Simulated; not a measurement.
MnSe:

```
Se Mn
1.0
     0.00000    2.73429    2.73429
     2.73429    0.00000    2.73429
     2.73429    2.73429    0.00000
Se Mn
1 1
Direct
  0.50000 0.50000 0.50000
  0.00000 0.00000 0.00000
```

The cell is a database's computed one.

- Program: an electronic-structure code
- Task: single point
- Functional: PBE
- Potentials or basis: built-in PAW
- Cutoff: 420 eV (not typed: the program's choice for these potentials)
- k mesh: 8 × 8 × 8
- Occupations: fermi-dirac, width 0.05 eV
- Spin: collinear spin, ferromagnetic start
- Starting moments: [0.0, 4.0] μB

On this cell: pressure -2.5 GPa; largest force zero by symmetry; net moment 4.71 μB per cell; site moments Se +0.10; Mn +4.28 μB; band gap on the k mesh none (metal or under the smearing width).

The same run follows on a disturbed copy (atoms moved at random, drawn with an rms of 0.05 Å):

```
Se Mn
1.0
     0.00000    2.73429    2.73429
     2.73429    0.00000    2.73429
     2.73429    2.73429    0.00000
Se Mn
1 1
Direct
  0.49184 0.49305 0.52051
  0.00102 0.01316 0.98315
```

Q: What does the disturbed cell give?

A: The energy (extrapolated to zero smearing) moves by +7.9 meV/atom; pressure -2.1 GPa; largest force 0.262 eV/Å; net moment 4.71 μB per cell; site moments Se +0.10; Mn +4.24 μB; band gap on the k mesh none (metal or under the smearing width).

Forces in eV/Å, atoms in the order of the input:
```
Se  -0.099 -0.167  0.175
Mn   0.099  0.168 -0.175
```

Stress tensor (GPa, compression positive):
```
-2.29 -0.02  0.02
-0.02 -1.98  0.03
 0.02  0.03 -1.94
```

Caveats: a cell with one magnetic atom can't hold antiferromagnetic order, which such compounds often take; semilocal functionals often make such compounds metallic where correlation or magnetic order opens a gap, which also shifts bond lengths.

Cost: of two timed runs behind this (PBE single point; inputs of 2 atoms), the shorter took 4 s of wall time and the longer 54 s, on one thread of Intel Xeon at 2.3 GHz. Launch command: `dft run input.yaml --threads 1 --pin off --max-ram 3584MiB --backend cpu --events-out ev --progress --plain --runs-dir out`. The hosts were shared, so the times are rough. The program was a development build.
